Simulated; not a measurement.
# Sn (Im-3m): relaxation of cell and atoms with PBEsol

Aim: the relaxation of cell and atoms of Sn with PBEsol.

Everything below comes from runs of the program. Logs are shortened: lines on timing, memory, paths and dates and some standing lists are left out, and cuts for length are marked.

## 1. The structure

Symmetry: Im-3m, No. 229, cubic system. Conventional cell: a = 3.789 Å, b = 3.789 Å, c = 3.789 Å, α = 90.00°, β = 90.00°, γ = 90.00°. Sn (site symmetry m-3m) is surrounded by 8 Sn at 3.28 Å.

This isn't the form of Sn at room conditions, which is tetragonal (white tin).

## 2. Relaxation of cell and atoms, PBEsol, target pressure 30 GPa, at which the enthalpy is minimised

File input.yaml:

```yaml
crystal:
  lattice:
    - [-1.8946518192, 1.8946518192, 1.8946518192]
    - [1.8946518192, -1.8946518192, 1.8946518192]
    - [1.8946518192, 1.8946518192, -1.8946518192]
  atoms:
    - { symbol: Sn, position: [0.0, 0.0, 0.0] }
hamiltonian:
  xc: pbesol
  pseudopotentials: { kind: paw }
kpoints:
  mp_grid: { grid: [10, 10, 10] }
scf:
  occupations: { method: fermi_dirac, width: 0.05 }
output:
  forces: true
  stress: true
  eigenvalues: true
relax:
  f_tol: 0.01
  max_steps: 40
  cell: { stress_tol: 0.05, p_target: 30.0 }
```

Potentials or basis: built-in PAW.

Run with:

```
> dft run input.yaml --threads 2 --pin off --max-ram 5632MiB --backend cpu --events-out ev --progress --plain --runs-dir out
```

The log of the run:

```text
Warning: RAYON_NUM_THREADS=2 ignored (pool sized by the plan → 2); use --threads N
Engine: dft, aarch64-unknown-linux-gnu
Pseudopotentials: kind: paw
Pseudopotential: Sn, paw, valence charge 14, recommended cutoff 420 eV (normal), Sn.paw
Functional definition: PBEsol
  exchange = pbesol_x
  correlation = pbesol_c
Crystal: 1 atoms, lattice volume = 27.205 Å³
Basis set: ecut = 420 eV, 555 PW (Γ), exchange–correlation on 48×48×48 points (8 copies of the dense FFT grid, shifted against one another)
Bands: 11, of which v1, the nominal top of the filled ones, is band 7 counted from 1 (6 counted from 0)
Symmetry: 48 space group operations
Space group: Im-3m (ITA 229), of the structure as read, at distance tolerance 3.0e-5 Å
k-points: 47 of 1000
Non-local potential: Sn, projectors of the file, l = 0: 2, l = 1: 2, l = 2: 2, l = 3: 2
PAW form: soft (Blöchl's): semilocal exchange-correlation on the pseudo side does not see the compensation charge
PAW frozen core: Sn, regenerated for the run's functional, and the local potential with it (the file was generated under x = pbe(κ = 0.804, μ = 0.2195149727645171), c = pbe(β = 0.06672455060314922))
PAW one-centre angular grid: Sn, 590 points (default); XC on 64 Gauss nodes
Initial density: superposition of atomic densities (neutral atoms: chi_scale 0, normalization atom), corrected by the library's trained network
Initial wavefunctions: pseudopotential atomic-orbital guess
Functional: x = pbesol(κ = 0.804, μ = 0.12345679012345678), c = pbesol(β = 0.046)
SCF iter   1: F=—  HF=-5949.734743 eV  |F-HF|=—  |Δ(HF+E_count)|=         —  Δρ=2.36e-3  dr2=9.49e-4  ethr=1.77e-3  ⟨swp⟩=5.7  Hψ=3046  notcnv=0
preconditioner: auto → Kerker (q_TF=auto, 2.442 Å⁻¹)  [metal: Δε(μ)=0.088 eV  Ē_g=23.115 eV  σ=0.050 eV  W_gap=0.37  n_scr=12 (ndim 8)  ℏωp=26.6 eV  f_vac=0.000  D(μ)=0.89/eV (n_scr^D=12)]
SCF iter   2: F=—  HF=-5949.733542 eV  |F-HF|=—  |Δ(HF+E_count)|=   1.20e-3  Δρ=1.28e-3  dr2=3.14e-4  ethr=6.78e-6  ⟨swp⟩=1.9  Hψ=956  notcnv=0
SCF iter   3: F=—  HF=-5949.733415 eV  |F-HF|=—  |Δ(HF+E_count)|=   1.27e-4  Δρ=3.78e-4  dr2=2.03e-5  ethr=2.24e-6  ⟨swp⟩=2.0  Hψ=839  notcnv=0  defer=1
SCF iter   4: F=—  HF=-5949.733388 eV  |F-HF|=—  |Δ(HF+E_count)|=   2.68e-5  Δρ=1.37e-4  dr2=5.17e-6  ethr=1.45e-7  ⟨swp⟩=2.0  Hψ=839  notcnv=0
SCF iter   5: F=—  HF=-5949.733387 eV  |F-HF|=—  |Δ(HF+E_count)|=   1.13e-6  Δρ=1.02e-4  dr2=2.68e-6  ethr=3.69e-8  ⟨swp⟩=1.0  Hψ=507  notcnv=0
SCF iter   6: F=—  HF=-5949.733385 eV  |F-HF|=—  |Δ(HF+E_count)|=   1.69e-6  Δρ=2.99e-5  dr2=2.16e-7  ethr=1.92e-8  ⟨swp⟩=2.1  Hψ=827  notcnv=0
SCF iter   7: F=-5949.733385 eV  HF=-5949.733385 eV  |F-HF|=8.58e-9  |Δ(HF+E_count)|=   1.53e-7  Δρ=4.98e-6  dr2=5.69e-9  ethr=7.14e-10  ⟨swp⟩=5.9  Hψ=2391  notcnv=0
SCF 1 converged in 7 iterations: F = -5949.733385 eV  dr2 = 5.69e-9
relax step   1: F+E_penalty+E_count = -5949.73338504 eV  Δ(F+E_penalty+E_count) = +0.000e0 eV  max|allowed force component| = 0.000e0 eV/Å  Δτ_max = 0.0000 Å  P = -2.177 GPa  Ω = 27.205 Å³  (7 SCF iters, dr2 threshold 1.00e-7 eV, accepted)
Crystal: 1 atoms, lattice volume = 23.417 Å³
Basis set: ecut = 420 eV, 459 PW (Γ), exchange–correlation on 48×48×48 points (8 copies of the dense FFT grid, shifted against one another)
Initial density: handed on by an earlier stage of this run
Initial wavefunctions: those handed on with the density
iter 1 solved again at ethr=1.13e-5 eV; its pass at ethr=3.10e-3 eV (dr2=1.58e-3 eV) is discarded
SCF iter   1: F=—  HF=-5949.690687 eV  |F-HF|=—  |Δ(HF+E_count)|=         —  Δρ=2.94e-3  dr2=1.63e-3  ethr=1.13e-5  ⟨swp⟩=2.0  Hψ=4771  notcnv=0
preconditioner: auto → none  [insulator: Δε(μ)=0.128 eV  Ē_g=23.931 eV  σ=0.050 eV  W_gap=0.52  n_scr=12 (ndim 8)  ℏωp=28.7 eV  f_vac=0.000  D(μ)=0.44/eV (n_scr^D=0)  ε∞_Penn≈2.4]
SCF iter   2: F=—  HF=-5949.690364 eV  |F-HF|=—  |Δ(HF+E_count)|=   3.22e-4  Δρ=1.53e-3  dr2=2.45e-4  ethr=1.13e-5  ⟨swp⟩=2.3  Hψ=861  notcnv=0
SCF iter   3: F=—  HF=-5949.690416 eV  |F-HF|=—  |Δ(HF+E_count)|=   5.15e-5  Δρ=3.05e-4  dr2=1.24e-5  ethr=1.75e-6  ⟨swp⟩=1.0  Hψ=517  notcnv=0
SCF iter   4: F=—  HF=-5949.690419 eV  |F-HF|=—  |Δ(HF+E_count)|=   3.35e-6  Δρ=1.66e-5  dr2=7.40e-8  ethr=7.14e-10  ⟨swp⟩=4.5  Hψ=2979  notcnv=0
SCF iter   5: F=-5949.690419 eV  HF=-5949.690419 eV  |F-HF|=6.44e-10  |Δ(HF+E_count)|=   6.38e-9  Δρ=1.36e-6  dr2=4.57e-10  ethr=5.28e-10  ⟨swp⟩=2.2  Hψ=1653  notcnv=0
SCF 2 converged in 5 iterations: F = -5949.690419 eV  dr2 = 4.57e-10
relax step   2: F+E_penalty+E_count = -5949.69041930 eV  Δ(F+E_penalty+E_count) = +4.297e-2 eV  max|allowed force component| = 0.000e0 eV/Å  Δτ_max = 0.0000 Å  P = +7.371 GPa  Ω = 23.417 Å³  energy of the carried Pulay correction = +8.287e-4 eV  (5 SCF iters, dr2 threshold 1.00e-7 eV, accepted)
Crystal: 1 atoms, lattice volume = 19.998 Å³
Basis set: ecut = 420 eV, 381 PW (Γ), exchange–correlation on 48×48×48 points (8 copies of the dense FFT grid, shifted against one another)
iter 1 solved again at ethr=1.45e-5 eV; its pass at ethr=3.10e-3 eV (dr2=2.02e-3 eV) is discarded
SCF iter   1: F=—  HF=-5949.342216 eV  |F-HF|=—  |Δ(HF+E_count)|=         —  Δρ=3.55e-3  dr2=2.06e-3  ethr=1.45e-5  ⟨swp⟩=1.9  Hψ=4689  notcnv=0
[... 12 lines left out ...]
SCF iter   3: F=—  HF=-5949.296630 eV  |F-HF|=—  |Δ(HF+E_count)|=   1.13e-7  Δρ=3.11e-5  dr2=1.19e-7  ethr=1.59e-8  ⟨swp⟩=1.9  Hψ=669  notcnv=0
SCF iter   4: F=-5949.296630 eV  HF=-5949.296630 eV  |F-HF|=6.61e-10  |Δ(HF+E_count)|=   2.96e-8  Δρ=2.30e-6  dr2=8.34e-10  ethr=7.14e-10  ⟨swp⟩=5.1  Hψ=2297  notcnv=0
SCF 4 converged in 4 iterations: F = -5949.296630 eV  dr2 = 8.34e-10
relax step   4: F+E_penalty+E_count = -5949.29662974 eV  Δ(F+E_penalty+E_count) = +4.514e-2 eV  max|allowed force component| = 0.000e0 eV/Å  Δτ_max = 0.0000 Å  P = +30.491 GPa  Ω = 19.751 Å³  energy of the carried Pulay correction = +1.759e-3 eV  (4 SCF iters, dr2 threshold 1.00e-7 eV, accepted)
Crystal: 1 atoms, lattice volume = 19.803 Å³
iter 1 solved again at ethr=8.61e-9 eV; its pass at ethr=3.10e-3 eV (dr2=1.21e-6 eV) is discarded
SCF iter   1: F=—  HF=-5949.306325 eV  |F-HF|=—  |Δ(HF+E_count)|=         —  Δρ=6.85e-5  dr2=8.27e-7  ethr=8.61e-9  ⟨swp⟩=3.0  Hψ=4336  notcnv=0
preconditioner: auto → none  [insulator: Δε(μ)=0.236 eV  Ē_g=25.028 eV  σ=0.050 eV  W_gap=0.53  n_scr=0 (ndim 8)  ℏωp=31.2 eV  f_vac=0.000  D(μ)=0.25/eV (n_scr^D=0)  ε∞_Penn≈2.6]
SCF iter   2: F=-5949.306325 eV  HF=-5949.306325 eV  |F-HF|=2.10e-8  |Δ(HF+E_count)|=   2.43e-7  Δρ=3.03e-5  dr2=9.93e-8  ethr=7.14e-10  ⟨swp⟩=3.6  Hψ=2429  notcnv=0
SCF 5 converged in 2 iterations: F = -5949.306325 eV  dr2 = 9.93e-8
relax step   5: F+E_penalty+E_count = -5949.30632511 eV  Δ(F+E_penalty+E_count) = -9.695e-3 eV  max|allowed force component| = 0.000e0 eV/Å  Δτ_max = 0.0000 Å  P = +30.005 GPa  Ω = 19.803 Å³  energy of the carried Pulay correction = +1.744e-3 eV  (2 SCF iters, dr2 threshold 1.00e-7 eV, accepted)
Basis set: ecut = 420 eV, 381 PW (Γ), exchange–correlation on 40×40×40 points (8 copies of the dense FFT grid, shifted against one another)
Initial wavefunctions: pseudopotential atomic-orbital guess (no wavefunctions were taken with the density)
iter 1 solved again at ethr=1.30e-7 eV; its pass at ethr=3.10e-3 eV (dr2=1.81e-5 eV) is discarded
SCF iter   1: F=—  HF=-5949.305041 eV  |F-HF|=—  |Δ(HF+E_count)|=         —  Δρ=1.98e-4  dr2=1.05e-6  ethr=1.30e-7  ⟨swp⟩=2.9  Hψ=4285  notcnv=0
preconditioner: auto → none  [insulator: Δε(μ)=0.236 eV  Ē_g=25.030 eV  σ=0.050 eV  W_gap=0.53  n_scr=0 (ndim 8)  ℏωp=31.2 eV  f_vac=0.000  D(μ)=0.25/eV (n_scr^D=0)  ε∞_Penn≈2.6]
SCF iter   2: F=—  HF=-5949.305045 eV  |F-HF|=—  |Δ(HF+E_count)|=   4.19e-6  Δρ=9.47e-5  dr2=2.24e-7  ethr=7.49e-9  ⟨swp⟩=2.0  Hψ=795  notcnv=0
SCF iter   3: F=—  HF=-5949.305045 eV  |F-HF|=—  |Δ(HF+E_count)|=   5.97e-7  Δρ=2.09e-5  dr2=1.11e-8  ethr=1.60e-9  ⟨swp⟩=2.0  Hψ=612  notcnv=0
SCF iter   4: F=—  HF=-5949.305045 eV  |F-HF|=—  |Δ(HF+E_count)|=   3.46e-8  Δρ=1.73e-6  dr2=2.45e-10  ethr=7.94e-11  ⟨swp⟩=2.0  Hψ=821  notcnv=0
SCF iter   5: F=-5949.305045 eV  HF=-5949.305045 eV  |F-HF|=0.00e0  |Δ(HF+E_count)|=  8.00e-11  Δρ=4.36e-8  dr2=1.17e-13  ethr=1.00e-12  ⟨swp⟩=4.0  Hψ=2125  notcnv=0
SCF 6 converged in 5 iterations: F = -5949.305045 eV  dr2 = 1.17e-13
relax step   6: F+E_penalty+E_count = -5949.30504536 eV  Δ(F+E_penalty+E_count) = +1.280e-3 eV  max|allowed force component| = 0.000e0 eV/Å  Δτ_max = 0.0000 Å  P = +29.993 GPa  Ω = 19.803 Å³  stress off target by 6.67e-3 GPa  SCF on the basis re-selected at this cell (its energy is not comparable with the rows above)  (5 SCF iters)
basis re-selected at this cell: Δ(F+E_penalty+E_count) = +1.280e-3 eV, ΔP = -0.012 GPa vs the last step (what re-selecting the basis moved, of the pressure what is left beyond the Pulay correction that the steps carried, after the strain that the cell walked since its last selection, with what the two solves' SCF thresholds leave and, on support functions, any second-order correction that the steps lacked; it is no measure of the basis error at this ecutwfc). The dense FFT grid was sized anew with the basis: this SCF ran on 20×20×20 points, the steps before it on 24×24×24, so part of this shift can come from that change (see relax.cell in the input reference). This SCF's stress stands 6.67e-3 GPa from its target on what of the cell is left free (relax.cell.stress_tol is 5.00e-2 GPa) and its largest allowed force component is 0.00e0 eV/Å (relax.f_tol is 1.00e-2 eV/Å): within both
SCF converged after 5 iterations
Free energy (F): -5949.305045 eV
Harris-Foulkes:  -5949.305045 eV  (|F-HF|=0.00e0)
Internal energy: -5949.303159 eV  (E = F + TS)
E sigma→0 (E₀):  -5949.304102 eV
Entropy (-TS):   -0.001887 eV (-1.887 meV/atom)
Fermi energy:    16.175029 eV
--- Per-component energies (eV) ---
  E_band       = -11.931289
  E_kinetic    = 192.233035
  E_local      = -596.816485  (includes V_loc(G=0)·N_el)
  E_nonlocal   = -30.267765
  E_hartree    = 438.693041
  E_xc         = -382.229891
  E_vxc        = -100.757318  (∫ρ·V_xc dr)
  E_paw        = -4064.582512  (= ΣΔE_a)
  E_vpaw       = -353.708827  (= ΣTr[D̂ρ^β])
  E_aug_tail   = -0.000000  (compensation charges beyond the density's cutoff)
  E_ewald      = -1506.617420
  E_core_change = 0.284840  (= ΣΔE_core)
  E_smearing   = -0.001887  (= −TS)
  E_closure    = -0.000000  (closes the sum)
  Σ components = -5949.305045   (vs F -5949.305045, Δ=0.00e0)
--- Forces (eV/Å), atoms counted from 1 ---
  atom   1  Sn    -0.00000000     0.00000000    -0.00000000
  max |Σ_I F_I| component: 6.98e-32 eV/Å
--- Stress (GPa, compression-positive) ---
       29.993329       0.000000       0.000000
        0.000000      29.993329      -0.000000
       -0.000000      -0.000000      29.993329
  P = ⅓ Tr σ = 29.9933 GPa (299.933 kbar)
--- Band table (eV; the first three rows and the last of 47) ---
  k-point 0: bands = ["-5.6845", "-5.6845", "-5.6845", "-5.3376", "-5.3376", "2.3569", "27.5665", "27.5665", "27.5665", "28.7584", "28.7584"]
  k-point 1: bands = ["-5.6973", "-5.6716", "-5.6333", "-5.3512", "-5.3383", "2.6398", "24.7906", "26.2207", "26.7191", "27.9529", "28.0717"]
  k-point 2: bands = ["-5.7307", "-5.6501", "-5.4968", "-5.3781", "-5.3401", "3.4974", "20.5035", "24.1693", "25.0882", "27.0737", "27.2191"]
  k-point 46: bands = ["-5.7962", "-5.7962", "-5.1761", "-5.1761", "-5.1761", "15.2595", "15.2595", "15.2595", "15.8945", "19.9848", "19.9848"]
--- Relaxed structure (5 steps of the walk, 5 accepted, 1 SCFs on fresh bases) ---
  F+E_penalty+E_count = -5949.30504536 eV   max|allowed force component| = 0.000e0 eV/Å   (the final SCF, on the basis selected at the relaxed cell)
  cell:  # Å, volume = 19.8027 Å³
    - [-1.7043344039261927, 1.7043344039261927, 1.7043344039261927]
    - [1.7043344039261927, -1.7043344039261927, 1.7043344039261927]
    - [1.7043344039261927, 1.7043344039261927, -1.7043344039261927]
  atoms:
    - { symbol: Sn, position: [0.0, 0.0, 0.0] }
```

Run time: 4 s. Hardware: 2 threads of Arm Neoverse V1, shared host; peak memory 0.29 GiB.

What came out:

```
Free energy                                            : -5949.3050 eV
Relaxed volume                                         : 19.80 Å³/atom
Relaxed cell                                           : a = 2.952 Å, b = 2.952 Å, c = 2.952 Å, α = 109.47°, β = 109.47°, γ = 109.47°
Space group after relaxing (to 0.05 Å)                 : Im-3m (No. 229)
Energy change on relaxing (the enthalpy is what falls) : +428.3 meV/atom
Ionic steps                                            : 6
Pressure after relaxing                                : 30.0 GPa
Band gap on the k mesh                                 : none (metal or under the smearing width)
```

The path:
| step | energy change (eV) | largest force (eV/Å) | volume (Å³) |
| --- | --- | --- | --- |
| 1 | 0.0000 | 0.0000 | 27.20 |
| 2 | 0.0430 | 0.0000 | 23.42 |
| 3 | 0.3916 | 0.0000 | 20.00 |
| 4 | 0.4368 | 0.0000 | 19.75 |
| 5 | 0.4271 | 0.0000 | 19.80 |
| 6 | 0.4283 | 0.0000 | 19.80 |

Final structure:
```
CELL_PARAMETERS angstrom
-1.70433 1.70433 1.70433
1.70433 -1.70433 1.70433
1.70433 1.70433 -1.70433
ATOMIC_POSITIONS crystal
Sn 0.00000 0.00000 0.00000
```

Caveat: the volume moved by over 15 %; the plane-wave basis is chosen anew once the cell has moved, so the energies of steps on either side of that aren't comparable; the PAW data sets come from PBE, with cores solved anew for the run's functional, which leaves a small shift of forces and pressure.
